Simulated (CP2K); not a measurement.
Runs of CP2K 2026.2 on AlBW. The structure is orthorhombic, space group Cmcm (No. 63). The conventional cell has a = 3.206 Å, b = 13.917 Å, c = 3.104 Å, α = 90.00°, β = 90.00°, γ = 90.00°. W (site symmetry m2m) has 6 B at 2.36 Å and 4 Al at 2.70 Å as nearest neighbours. Al (site symmetry m2m) is surrounded by 1 B at 2.30 Å and 4 Al at 2.63 Å. B (site symmetry m2m) is surrounded by 2 B at 1.83 Å. The cell comes from a database or a generator and needn't be the stable form of this composition.

```tsv
potentials or basis	ADDED_MOS	gap on the mesh (eV)	pressure (GPa)	largest force (eV/Å)
POTENTIAL_UZH W GTH-PBE-q14, Al GTH-PBE-q3, B GTH-PBE-q3; DZVP-MOLOPT-PBE-GTH basis	[24]	none	2.5	0.10
GTH_POTENTIALS W GTH-PBE-q14, Al GTH-PBE-q3, B GTH-PBE-q3; SZV-MOLOPT-SR-GTH basis	[16]	none	(a)	(b)
POTENTIAL_UZH W GTH-PBE-q14, Al GTH-PBE-q3, B GTH-PBE-q3; TZV2P-MOLOPT-PBE-GTH basis	[24]	none	2.4	0.08
GTH_POTENTIALS W GTH-PBE-q14, Al GTH-PBE-q3, B GTH-PBE-q3; TZVP-MOLOPT-SR-GTH basis	[24]	none	2.5	0.10
POTENTIAL_UZH W GTH-PBE-q14, Al GTH-PBE-q3, B GTH-PBE-q3; ccGRB-D basis	[24]	none	(c)	0.24
GTH_POTENTIALS W GTH-PBE-q14, Al GTH-PBE-q3, B GTH-PBE-q3; DZVP-MOLOPT-SR-GTH basis	[24]	none	2.1	0.14
POTENTIAL_UZH W GTH-PBE-q14, Al GTH-PBE-q3, B GTH-PBE-q3; TZVP-MOLOPT-PBE-GTH basis	[24]	none	2.5	0.10
```

Alike in all rows: task single point; level PBE; no spin polarisation; cell as given; k mesh 9 × 9 × 9; smearing fermi-dirac 0.05 eV.

Q: Estimate the missing entries.

A: (a) 6.4; (b) 0.28; (c) 5.0.

Caveats: the basis of atomic orbitals isn't converged, which shifts pressures, moduli and gaps; a minimal basis gives rough bond lengths, pressures and levels (some runs).

A k mesh can miss the band edges, and the runs leave out spin-orbit coupling on W.

A gap of «none» marks a metal or a gap under the smearing width.

Timing: 7 timed runs behind this (PBE single point; inputs of 6 atoms) took 31 s to 5.2 min of wall time each (median 1.7 min), on 2 MPI ranks of Arm Neoverse V2. Launch command: `OMP_NUM_THREADS=1 mpirun -n 2 cp2k.psmp -i albw_scf.inp -o albw_scf.out`. The hosts were shared, so the times are rough.
